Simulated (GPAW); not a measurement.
# BP (F-43m) in GPAW: notebook

Aim: see how the results for BP move with the level of theory and the settings. Levels: PBE0, PBEsol. Tasks: single point, relaxation of cell and atoms.

All numbers are computed with GPAW 26.7.0; they aren't measurements. Logs are shortened: lines on timing, memory, paths and dates and some standing lists are left out, and cuts for length are marked. The log counts tension as positive stress, the text compression.

### 1 The structure

Symmetry: F-43m, No. 216, cubic system. Conventional cell: a = 4.538 Å, b = 4.538 Å, c = 4.538 Å, α = 90.00°, β = 90.00°, γ = 90.00°. Around P (site symmetry -43m) lie 4 B at 1.97 Å. Around B (site symmetry -43m) lie 4 P at 1.97 Å.

### 2 Single point, PBE0

Input file run.py:

```python
from ase import Atoms
from ase.dft.bandgap import bandgap
from ase.io import write
from ase.parallel import parprint
from gpaw import GPAW, PW

atoms = Atoms(['P', 'B'],
              cell=[[0.0, 2.269, 2.269],
                    [2.269, 0.0, 2.269],
                    [2.269, 2.269, 0.0]],
              scaled_positions=[[0.75, 0.75, 0.75],
                                [0.0, 0.0, 0.0]],
              pbc=True)

calc = GPAW(mode=PW(600),
            xc='PBE0',
            kpts={'size': (8, 8, 8), 'gamma': True},
            occupations={'name': 'fermi-dirac', 'width': 0.05},
            nbands=9,
            convergence={'density': 1e-05, 'energy': 1e-05},
            maxiter=60,
            txt='gpaw.txt')
atoms.calc = calc
energy = atoms.get_potential_energy()
forces = atoms.get_forces()
calc.write('gs.gpw')
write('result.traj', atoms)
parprint(f'Energy: {energy:.6f} eV')
parprint('Forces (eV/A):')
parprint(forces.round(4))
parprint('Fermi level:', round(calc.get_fermi_level(), 4), 'eV')
parprint(f'Gap: {bandgap(calc)[0]:.4f} eV, direct: {bandgap(calc, direct=True)[0]:.4f} eV')
```

Potentials or basis: GPAW PAW data sets (gpaw-data 1.2.1), pw.

Command:

```bash
$ OMP_NUM_THREADS=1 mpirun -n 8 gpaw python run.py
```

gpaw.txt:

```text
__  _  _
 | _ |_)|_||  |
 |__||  | ||/\| - 26.7.0

Input parameters:
  mode=PW(ecut=600.0),
  convergence={'density': 1e-05, 'energy': 1e-05},
  kpts=MonkhorstPack(size=(8, 8, 8), gamma=True),
  maxiter=60,
  nbands=9,
  occupations=Occupations(name='fermi-dirac', width=0.05),
  xc=XC(name='PBE0')

Diagonalizing LCAO Hamiltonian
Converting LCAO to pw mode

                  P

       B

Atoms  # Å, Bohr magnetons
|   | symbol |        x |        y |        z |    initial magnetic moments |
|---|--------|----------|----------|----------|-----------------------------|
| 0 |      P | 3.403500 | 3.403500 | 3.403500 | ( 0.0000,  0.0000,  0.0000) |
| 1 |      B | 0.000000 | 0.000000 | 0.000000 | ( 0.0000,  0.0000,  0.0000) |

Unit cell  # Å
| periodic |        x |        y |        z |  lengths |    angles |
|----------|----------|----------|----------|----------|-----------|
|      yes | 0.000000 | 2.269000 | 2.269000 | 3.208851 | 60.000000 |
|      yes | 2.269000 | 0.000000 | 2.269000 | 3.208851 | 60.000000 |
|      yes | 2.269000 | 2.269000 | 0.000000 | 3.208851 | 60.000000 |

Number of symmetries: 24
Symmetry operations  # r_c * U_cc + t_c -> r_c
|    | kind |            matrix            |
|----|------|------------------------------|
|  0 |  E   |  1, 0, 0,  0, 1, 0,  0, 0, 1 |
|  1 |  σ   |  1, 0, 0,  0, 0, 1,  0, 1, 0 |
|  2 |  σ   |  1, 0,-1,  0, 1,-1,  0, 0,-1 |
|  3 |  C3  |  1, 0,-1,  0, 0,-1,  0, 1,-1 |
|  4 |  C3  |  1,-1, 0,  0,-1, 1,  0,-1, 0 |
|  5 |  σ   |  1,-1, 0,  0,-1, 0,  0,-1, 1 |
|  6 |  σ   |  0, 1, 0,  1, 0, 0,  0, 0, 1 |
|  7 |  C3  |  0, 1, 0,  0, 0, 1,  1, 0, 0 |
|  8 |  C2  |  0, 1,-1,  1, 0,-1,  0, 0,-1 |
|  9 |  S4  |  0, 1,-1,  0, 0,-1,  1, 0,-1 |
| 10 |  C3  |  0, 0, 1,  1, 0, 0,  0, 1, 0 |
| 11 |  σ   |  0, 0, 1,  0, 1, 0,  1, 0, 0 |
| 12 |  S4  |  0, 0,-1,  1, 0,-1,  0, 1,-1 |
| 13 |  C3  |  0, 0,-1,  0, 1,-1,  1, 0,-1 |
| 14 |  S4  |  0,-1, 1,  1,-1, 0,  0,-1, 0 |
| 15 |  C2  |  0,-1, 1,  0,-1, 0,  1,-1, 0 |
| 16 |  C3  |  0,-1, 0,  1,-1, 0,  0,-1, 1 |
| 17 |  S4  |  0,-1, 0,  0,-1, 1,  1,-1, 0 |
| 18 |  S4  | -1, 1, 0, -1, 0, 1, -1, 0, 0 |
| 19 |  C3  | -1, 1, 0, -1, 0, 0, -1, 0, 1 |
| 20 |  C3  | -1, 0, 1, -1, 1, 0, -1, 0, 0 |
| 21 |  S4  | -1, 0, 1, -1, 0, 0, -1, 1, 0 |
| 22 |  σ   | -1, 0, 0, -1, 1, 0, -1, 0, 1 |
| 23 |  C2  | -1, 0, 0, -1, 0, 1, -1, 1, 0 |

BZ-sampling:
  Number of BZ points: 512
  Number of IBZ points: 29

  Monkhorst-Pack size: [8, 8, 8]
  Monkhorst-Pack shift: [0.0625, 0.0625, 0.0625]

K-points  # in reciprocal-cell coordinates
|     |                                coordinates |     weight |
|-----|--------------------------------------------|------------|
|   0 | (  0.00000000,   0.00000000,   0.00000000) | 0.00195312 |
|   1 | (  0.12500000,   0.12500000,   0.00000000) | 0.01171875 |
|   2 | (  0.12500000,   0.12500000,   0.12500000) | 0.01562500 |
|   3 | (  0.25000000,   0.12500000,   0.12500000) | 0.02343750 |
|   4 | (  0.25000000,   0.25000000,   0.00000000) | 0.01171875 |
|   5 | (  0.25000000,   0.25000000,   0.12500000) | 0.04687500 |
|   6 | (  0.25000000,   0.25000000,   0.25000000) | 0.01562500 |
|   7 | (  0.37500000,   0.25000000,  -0.37500000) | 0.04687500 |
|   8 | (  0.37500000,   0.25000000,   0.12500000) | 0.04687500 |
|   9 | (  0.37500000,   0.25000000,   0.25000000) | 0.04687500 |
| ... |                                            |            |
|  28 | (  0.50000000,   0.50000000,   0.50000000) | 0.00781250 |

Plane wave coefficients: 799
Cutoff: 600.0 eV

Spin-components: 1 (collinear spins)
Bands:           9
Projectors:      10
Spin-degeneracy: 2
Datatype:        complex128

Parallelization:
  kpt:    8
  domain: 1
  band:   1

Density:
  Valence electrons: 8.0
  Components: 1
  Grid points: [20 20 20]
  Charge: 0.0  # |e|

Potential:
  Grid points: [20 20 20]

species:
  P:
    name:    Phosphorus
    Z:       15.0
    valence: 5
    core:    10
    charge:  0.0  # [|e|]
    compensation charges:
      type: gauss
      rc: 0.30  # [Å]
      lmax: 2
    cutoffs:
      filter: 1.69  # [Å]
      core: 1.81  # [Å]
    projectors
    | kind |    occ | energy [eV] | rcut [Å] |
    |------|--------|-------------|----------|
    |   3s |  2.000 |     -13.968 |    0.953 |
    |   3p |  3.000 |      -5.506 |    0.953 |
    |    s |        |      13.244 |    0.953 |
    |    p |        |      21.705 |    0.953 |
    |    d |        |       0.000 |    0.953 |

    Using partial waves for P as LCAO basis

  B:
    name:    Boron
    Z:       5.0
    valence: 3
    core:    2
    charge:  0.0  # [|e|]
    compensation charges:
      type: gauss
      rc: 0.20  # [Å]
      lmax: 2
    cutoffs:
      filter: 1.14  # [Å]
      core: 1.38  # [Å]
    projectors
    | kind |    occ | energy [eV] | rcut [Å] |
    |------|--------|-------------|----------|
    |   2s |  2.000 |      -9.443 |    0.635 |
    |   2p |  1.000 |      -3.606 |    0.635 |
    |    s |        |      17.768 |    0.635 |
    |    p |        |      23.605 |    0.635 |
    |    d |        |       0.000 |    0.635 |

    Using partial waves for B as LCAO basis

Reference energy: -9972.403226  # eV

eigensolver:
  PPCG
  Converge bands: occupied
  niter=2

density mixing:
  MSR1-Mixer
  Pratt-step length: 0.05
  Maximum mixing coefficient: 0.75
  Old densities: 10
  SVD Regularization: 0.005
  Good broyden scale: 1.0
  Trust region scale: 1.0
  Backstep threshold: 4.0
  History deletion threshold: 6.0
  Fourier metric: weight=20.0, sigma=0.015

occupation numbers:
  Fermi-Dirac:
    width: 0.0500  # eV

poisson solver:
  ecut: 4800.0  # eV

xc functional:
  name: HYB_GGA_XC_PBEH with 2 nearest neighbor stencil

convergence criteria:
- Maximum integral of absolute [dens]ity change: 1e-05 electrons / valence electron
- Maximum [total energy] change in last 3 cyles: 1e-05 eV / valence electron
- Maximum integral of absolute [eigenst]ate change: 4e-08 eV^2 / valence electron
maximum number of iterations: 60

IBZ(<points: 29, symmetries: 24>)
Occupied bands: 4
SCF iterations
|iter     | |      energy | eigst |  dens |
|---------|-|-------------|-------|-------|
|iter:   1| | -195.136568 | +0.28 |       |
|iter:   2| |  -14.489858 | -1.02 | -0.68 |
|iter:   3| |  -15.488828 | -0.51 | -0.70 |
|iter:   4| |  -13.806942 | -1.13 | -0.62 |
|iter:   5| |  -13.807264 | -1.35 | -1.13 |
|iter:   6| |  -13.807600 | -3.18 | -1.44 |
|iter:   7| |  -13.802492 | -3.70 | -1.77 |
|iter:   8| |  -13.800181 | -3.56 | -1.99 |
|iter:   9| |  -13.800695 | -4.29 | -2.70 |
|iter:  10| |  -13.800752 | -6.27 | -2.96 |
|iter:  11| |  -13.800724c| -5.98 | -2.99 |
|iter:  12| |  -13.800720c| -5.95 | -3.32 |
|iter:  13| |  -13.800722c| -7.70c| -4.25 |
|iter:  14| |  -13.800722c| -7.76c| -4.23 |
|iter:  15| |  -13.800722c|-10.08c| -4.85 |
|iter:  16| |  -13.800722c| -9.90c| -5.30c|

Converged in 16 steps
Energy contributions relative to reference atoms: (reference = -9972.403226)

Energy contributions:
  Kinetic:          10.200801
  Coulomb:          -8.563008
  Zero:             -0.058675
  External:          0.000000
  Xc:              166.147457
  Entropy:          -0.000000
  Spinorbit:         0.000000
  Hybrid_Xc_Cc:      -161.376805
  Hybrid_Xc_Vc:        -3.144290
  Hybrid_Xc_Vv:       -17.006203
  ----------------------------
  Free energy:     -13.800722
  Extrapolated:    -13.800722

dipole moment: (-3.360871, -3.360871, -3.360871)  # |e|*Ang

Fermi level: 8.387
Eigenvalues  # (at kpt = [0.000, 0.000, 0.000])
| band index |      eig [eV] | occ [0-2] |
|------------|---------------|-----------|
|          0 |        -9.741 |     2.000 |
|          1 |         7.449 |     2.000 |
|          2 |         7.449 |     2.000 |
|          3 |         7.449 |     2.000 |
|          4 |        12.464 |     0.000 |
|          5 |        12.464 |     0.000 |
|          6 |        12.464 |     0.000 |
|          7 |        16.857 |     0.000 |
|          8 |        20.807 |     0.000 |

Gap: 2.691 eV
Transition (v -> c):
  (s=0, k=0, n=3, [0.00, 0.00, 0.00]) -> (s=0, k=12, n=4, [0.38, 0.38, 0.00])
Direct/indirect transitions are different
Direct gap: 5.015 eV
Transition at: (s=0, k=0, n=3, [0.00, 0.00, 0.00])

Forces  # eV/Ang
|        x |        y |        z |
|----------|----------|----------|
| -0.00000 | -0.00000 | -0.00000 |  # P    0
| -0.00000 |  0.00000 |  0.00000 |  # B    1

# Writing to gs.gpw (mode='')
```

Run time: 33 min. Hardware: 8 MPI ranks of Arm Neoverse V1, shared host; peak memory 0.23 GiB.

Results:

```yaml
Free_energy: -13.8007 eV
Band_gap_on_the_k_mesh: 2.69 eV, indirect (least direct gap 5.01 eV)
```

Levels at points of the mesh, in eV from the valence-band top:
| k point | band 1 | band 2 | band 3 | band 4 | band 5 |
| --- | --- | --- | --- | --- | --- |
| (0.00, 0.00, 0.00) | -17.19 | 0.00 | 0.00 | 0.00 | 5.01 |
| (0.50, 0.50, 0.00) | -11.79 | -9.66 | -4.57 | -4.57 | 2.76 |
| (0.50, 0.50, 0.50) | -13.52 | -10.10 | -1.96 | -1.96 | 5.43 |

Caveat: the PAW data sets were made with another functional, which shifts forces and pressure a little.

### 3 Relaxation of cell and atoms, PBEsol

Input file run.py:

```python
from ase import Atoms
from ase.filters import FrechetCellFilter
from ase.io import write
from ase.optimize import BFGS
from gpaw import GPAW, PW, setup_paths

setup_paths.insert(0, '.')

atoms = Atoms(['P', 'B'],
              cell=[[0.0, 2.269, 2.269],
                    [2.269, 0.0, 2.269],
                    [2.269, 2.269, 0.0]],
              scaled_positions=[[0.75, 0.75, 0.75],
                                [0.0, 0.0, 0.0]],
              pbc=True)

calc = GPAW(mode=PW(800),
            xc='PBEsol',
            kpts={'size': (10, 10, 10), 'gamma': True},
            occupations={'name': 'fermi-dirac', 'width': 0.05},
            nbands=11,
            convergence={'density': 1e-05, 'forces': 0.0001},
            maxiter=150,
            txt='gpaw.txt')
atoms.calc = calc
opt = BFGS(FrechetCellFilter(atoms), trajectory='relax.traj', logfile='-')
done = opt.run(fmax=0.02, steps=60)
calc.write('gs.gpw')
write('result.traj', atoms)
print('Converged:', done)
print('Cell:', atoms.cell.cellpar().round(4))
print('Volume:', round(atoms.get_volume(), 4))
print(atoms.get_scaled_positions().round(5))
```

Potentials or basis: PAW data sets generated in the run's folder for this functional, pw.

Command:

```bash
$ gpaw-setup -f PBEsol B P
$ OMP_NUM_THREADS=1 python run.py
```

gpaw.txt:

```text
__  _  _
 | _ |_)|_||  |
 |__||  | ||/\| - 26.7.0

Input parameters:
  mode=PW(ecut=800.0),
  convergence={'density': 1e-05, 'forces': 0.0001},
  kpts=MonkhorstPack(size=(10, 10, 10), gamma=True),
  maxiter=150,
  nbands=11,
  occupations=Occupations(name='fermi-dirac', width=0.05),
  xc=XC(name='PBEsol')

Diagonalizing LCAO Hamiltonian
Converting LCAO to pw mode

                  P

       B

Atoms  # Å, Bohr magnetons
|   | symbol |        x |        y |        z |    initial magnetic moments |
|---|--------|----------|----------|----------|-----------------------------|
| 0 |      P | 3.403500 | 3.403500 | 3.403500 | ( 0.0000,  0.0000,  0.0000) |
| 1 |      B | 0.000000 | 0.000000 | 0.000000 | ( 0.0000,  0.0000,  0.0000) |

Unit cell  # Å
| periodic |        x |        y |        z |  lengths |    angles |
|----------|----------|----------|----------|----------|-----------|
|      yes | 0.000000 | 2.269000 | 2.269000 | 3.208851 | 60.000000 |
|      yes | 2.269000 | 0.000000 | 2.269000 | 3.208851 | 60.000000 |
|      yes | 2.269000 | 2.269000 | 0.000000 | 3.208851 | 60.000000 |

Number of symmetries: 24
Symmetry operations  # r_c * U_cc + t_c -> r_c
|    | kind |            matrix            |
|----|------|------------------------------|
|  0 |  E   |  1, 0, 0,  0, 1, 0,  0, 0, 1 |
|  1 |  σ   |  1, 0, 0,  0, 0, 1,  0, 1, 0 |
|  2 |  σ   |  1, 0,-1,  0, 1,-1,  0, 0,-1 |
|  3 |  C3  |  1, 0,-1,  0, 0,-1,  0, 1,-1 |
|  4 |  C3  |  1,-1, 0,  0,-1, 1,  0,-1, 0 |
|  5 |  σ   |  1,-1, 0,  0,-1, 0,  0,-1, 1 |
|  6 |  σ   |  0, 1, 0,  1, 0, 0,  0, 0, 1 |
|  7 |  C3  |  0, 1, 0,  0, 0, 1,  1, 0, 0 |
|  8 |  C2  |  0, 1,-1,  1, 0,-1,  0, 0,-1 |
|  9 |  S4  |  0, 1,-1,  0, 0,-1,  1, 0,-1 |
| 10 |  C3  |  0, 0, 1,  1, 0, 0,  0, 1, 0 |
| 11 |  σ   |  0, 0, 1,  0, 1, 0,  1, 0, 0 |
| 12 |  S4  |  0, 0,-1,  1, 0,-1,  0, 1,-1 |
| 13 |  C3  |  0, 0,-1,  0, 1,-1,  1, 0,-1 |
[... 190 lines left out ...]
Gap: 1.135 eV
Transition (v -> c):
  (s=0, k=0, n=3, [0.00, 0.00, 0.00]) -> (s=0, k=24, n=4, [0.40, 0.40, 0.00])
Direct/indirect transitions are different
Direct gap: 3.365 eV
Transition at: (s=0, k=0, n=3, [0.00, 0.00, 0.00])

Stress tensor  # eV/Ang^3
|         x |         y |         z |
|-----------|-----------|-----------|
|  0.010839 | -0.000000 | -0.000000 |
| -0.000000 |  0.010839 |  0.000000 |
| -0.000000 |  0.000000 |  0.010839 |

Forces  # eV/Ang
|        x |        y |        z |
|----------|----------|----------|
|  0.00000 |  0.00000 | -0.00000 |  # P    0
| -0.00000 | -0.00000 | -0.00000 |  # B    1

Interpolating wave functions to new cell

                  P

       B

Atoms  # Å, Bohr magnetons
|   | symbol |         x |         y |         z |    initial magnetic moments |
|---|--------|-----------|-----------|-----------|-----------------------------|
| 0 |      P |  3.400423 |  3.400423 |  3.400423 | ( 0.0000,  0.0000,  0.0000) |
| 1 |      B | -0.000000 | -0.000000 | -0.000000 | ( 0.0000,  0.0000,  0.0000) |

Unit cell  # Å
| periodic |        x |        y |         z |  lengths |    angles |
|----------|----------|----------|-----------|----------|-----------|
|      yes | 0.000000 | 2.266949 |  2.266949 | 3.205950 | 60.000000 |
|      yes | 2.266949 | 0.000000 |  2.266949 | 3.205950 | 60.000000 |
|      yes | 2.266949 | 2.266949 | -0.000000 | 3.205950 | 60.000000 |

Number of symmetries: 24
Symmetry operations  # r_c * U_cc + t_c -> r_c
|    | kind |            matrix            |
|----|------|------------------------------|
|  0 |  E   |  1, 0, 0,  0, 1, 0,  0, 0, 1 |
|  1 |  σ   |  1, 0, 0,  0, 0, 1,  0, 1, 0 |
|  2 |  σ   |  1, 0,-1,  0, 1,-1,  0, 0,-1 |
|  3 |  C3  |  1, 0,-1,  0, 0,-1,  0, 1,-1 |
|  4 |  C3  |  1,-1, 0,  0,-1, 1,  0,-1, 0 |
|  5 |  σ   |  1,-1, 0,  0,-1, 0,  0,-1, 1 |
|  6 |  σ   |  0, 1, 0,  1, 0, 0,  0, 0, 1 |
|  7 |  C3  |  0, 1, 0,  0, 0, 1,  1, 0, 0 |
|  8 |  C2  |  0, 1,-1,  1, 0,-1,  0, 0,-1 |
|  9 |  S4  |  0, 1,-1,  0, 0,-1,  1, 0,-1 |
| 10 |  C3  |  0, 0, 1,  1, 0, 0,  0, 1, 0 |
| 11 |  σ   |  0, 0, 1,  0, 1, 0,  1, 0, 0 |
| 12 |  S4  |  0, 0,-1,  1, 0,-1,  0, 1,-1 |
| 13 |  C3  |  0, 0,-1,  0, 1,-1,  1, 0,-1 |
[... 188 lines left out ...]
Gap: 1.132 eV
Transition (v -> c):
  (s=0, k=0, n=3, [0.00, 0.00, 0.00]) -> (s=0, k=24, n=4, [0.40, 0.40, 0.00])
Direct/indirect transitions are different
Direct gap: 3.369 eV
Transition at: (s=0, k=0, n=3, [0.00, 0.00, 0.00])

Stress tensor  # eV/Ang^3
|        x |         y |         z |
|----------|-----------|-----------|
| 0.008058 |  0.000000 |  0.000000 |
| 0.000000 |  0.008058 | -0.000000 |
| 0.000000 | -0.000000 |  0.008058 |

Forces  # eV/Ang
|        x |        y |        z |
|----------|----------|----------|
| -0.00000 | -0.00000 | -0.00000 |  # P    0
| -0.00000 | -0.00000 | -0.00000 |  # B    1

Interpolating wave functions to new cell

                  P

       B

Atoms  # Å, Bohr magnetons
|   | symbol |         x |         y |         z |    initial magnetic moments |
|---|--------|-----------|-----------|-----------|-----------------------------|
| 0 |      P |  3.391618 |  3.391618 |  3.391618 | ( 0.0000,  0.0000,  0.0000) |
| 1 |      B | -0.000000 | -0.000000 | -0.000000 | ( 0.0000,  0.0000,  0.0000) |

Unit cell  # Å
| periodic |        x |         y |        z |  lengths |    angles |
|----------|----------|-----------|----------|----------|-----------|
|      yes | 0.000000 |  2.261079 | 2.261079 | 3.197649 | 60.000000 |
|      yes | 2.261079 | -0.000000 | 2.261079 | 3.197649 | 60.000000 |
|      yes | 2.261079 |  2.261079 | 0.000000 | 3.197649 | 60.000000 |

Number of symmetries: 24
Symmetry operations  # r_c * U_cc + t_c -> r_c
|    | kind |            matrix            |
|----|------|------------------------------|
|  0 |  E   |  1, 0, 0,  0, 1, 0,  0, 0, 1 |
|  1 |  σ   |  1, 0, 0,  0, 0, 1,  0, 1, 0 |
|  2 |  σ   |  1, 0,-1,  0, 1,-1,  0, 0,-1 |
|  3 |  C3  |  1, 0,-1,  0, 0,-1,  0, 1,-1 |
|  4 |  C3  |  1,-1, 0,  0,-1, 1,  0,-1, 0 |
|  5 |  σ   |  1,-1, 0,  0,-1, 0,  0,-1, 1 |
|  6 |  σ   |  0, 1, 0,  1, 0, 0,  0, 0, 1 |
|  7 |  C3  |  0, 1, 0,  0, 0, 1,  1, 0, 0 |
|  8 |  C2  |  0, 1,-1,  1, 0,-1,  0, 0,-1 |
|  9 |  S4  |  0, 1,-1,  0, 0,-1,  1, 0,-1 |
| 10 |  C3  |  0, 0, 1,  1, 0, 0,  0, 1, 0 |
| 11 |  σ   |  0, 0, 1,  0, 1, 0,  1, 0, 0 |
| 12 |  S4  |  0, 0,-1,  1, 0,-1,  0, 1,-1 |
| 13 |  C3  |  0, 0,-1,  0, 1,-1,  1, 0,-1 |
[... 188 lines left out ...]
Gap: 1.122 eV
Transition (v -> c):
  (s=0, k=0, n=3, [0.00, 0.00, 0.00]) -> (s=0, k=24, n=4, [0.40, 0.40, 0.00])
Direct/indirect transitions are different
Direct gap: 3.381 eV
Transition at: (s=0, k=0, n=3, [0.00, 0.00, 0.00])

Stress tensor  # eV/Ang^3
|         x |         y |         z |
|-----------|-----------|-----------|
| -0.000081 |  0.000000 | -0.000000 |
|  0.000000 | -0.000081 | -0.000000 |
| -0.000000 | -0.000000 | -0.000081 |

Forces  # eV/Ang
|        x |        y |        z |
|----------|----------|----------|
| -0.00000 | -0.00000 | -0.00000 |  # P    0
|  0.00000 |  0.00000 |  0.00000 |  # B    1

# Writing to gs.gpw (mode='')
```

It took 29 s on 1 thread of Arm Neoverse V2, shared host; peak memory 0.17 GiB.

What came out:

- Free energy: -13.7047 eV
- Relaxed volume: 11.56 Å³/atom
- Relaxed cell: a = 3.198 Å, b = 3.198 Å, c = 3.198 Å, α = 60.00°, β = 60.00°, γ = 60.00°
- Space group after relaxing (to 0.05 Å): F-43m (No. 216)
- Energy gained by relaxing: 0.6 meV/atom
- Ionic steps: 3
- Pressure after relaxing: 0.0 GPa
- Band gap on the k mesh: 1.12 eV, indirect (least direct gap 3.38 eV)

Step by step:
```tsv
step	energy change (eV)	largest force (eV/Å)	pressure (GPa)	volume (Å³)
1	0.0000	0.0000	-1.74	23.36
2	-0.0006	0.0000	-1.29	23.30
3	-0.0011	0.0000	0.01	23.12
```

Final structure:
```cif
data_structure
_symmetry_space_group_name_H-M 'P 1'
_symmetry_Int_Tables_number 1
_cell_length_a 3.1976
_cell_length_b 3.1976
_cell_length_c 3.1976
_cell_angle_alpha 60.000
_cell_angle_beta 60.000
_cell_angle_gamma 60.000
_cell_volume 23.12
loop_
_atom_site_label
_atom_site_type_symbol
_atom_site_fract_x
_atom_site_fract_y
_atom_site_fract_z
_atom_site_occupancy
P1 P 0.75000 0.75000 0.75000 1
B1 B 0.00000 0.00000 0.00000 1
```

Caveat: the real-space grid changes only in steps as the cell moves.
